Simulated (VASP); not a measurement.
RbCdF3:

```
Cd Rb F
1.0
     4.42498    0.00000    0.00000
     0.00000    4.42498    0.00000
     0.00000    0.00000    4.42498
Cd Rb F
1 1 3
Direct
  0.50000 0.50000 0.50000
  0.00000 0.00000 0.00000
  0.50000 0.50000 0.00000
  0.50000 0.00000 0.50000
  0.00000 0.50000 0.50000
```

The cell comes from a database or a generator and needn't be the stable form of this composition.

| Quantity | Value |
| --- | --- |
| Program | VASP 6.6.1 |
| Task | single point |
| Functional | PBE |
| Potentials or basis | VASP PAW PBE potentials, release 64 (Cd, Rb_sv, F) |
| Cutoff | 520 eV |
| k mesh | 6 × 6 × 6 |
| Occupations | fermi-dirac, width 0.05 eV |
| Spin | no spin polarisation |

On this cell: pressure 3.3 GPa; largest force zero by symmetry; band gap on the k mesh 3.19 eV, indirect (least direct gap 4.71 eV).

The same run follows on a disturbed copy (atoms moved at random, drawn with an rms of 0.05 Å):

```xyz
5
Lattice="4.4250 0.0000 0.0000 0.0000 4.4250 0.0000 0.0000 0.0000 4.4250" Properties=species:S:1:pos:R:3 pbc="T T T"
Cd    2.2551    2.2225    2.2461
Rb    0.0094    0.0394   -0.0388
F     2.2134    2.2363   -0.0051
F     2.2018   -0.0069    2.1988
F    -0.0217    2.2571    2.2088
```

Q: What changes?

A: The energy moves by +6.5 meV/atom; pressure 3.5 GPa; largest force 0.757 eV/Å; band gap on the k mesh 3.19 eV, indirect (least direct gap 4.70 eV).

Forces on the atoms (eV/Å):
```
Cd  -0.620 -0.142 -0.409
Rb   0.025 -0.036  0.073
F   -0.032 -0.036  0.348
F   -0.026  0.256 -0.002
F    0.653 -0.043 -0.009
```

Stress tensor (GPa, compression positive):
```
 3.73  0.01 -0.07
 0.01  3.27 -0.01
-0.07 -0.01  3.43
```

A k mesh can miss the band edges.

Cost: of two timed runs behind this (PBE single point; inputs of 5 atoms), the shorter took 36 s of wall time and the longer 3.3 min, on one MPI rank of Intel Xeon 6975P-C (Granite Rapids). Launch command: `mpirun -np 1 vasp_std > vasp.out`. The hosts were shared, so the times are rough.
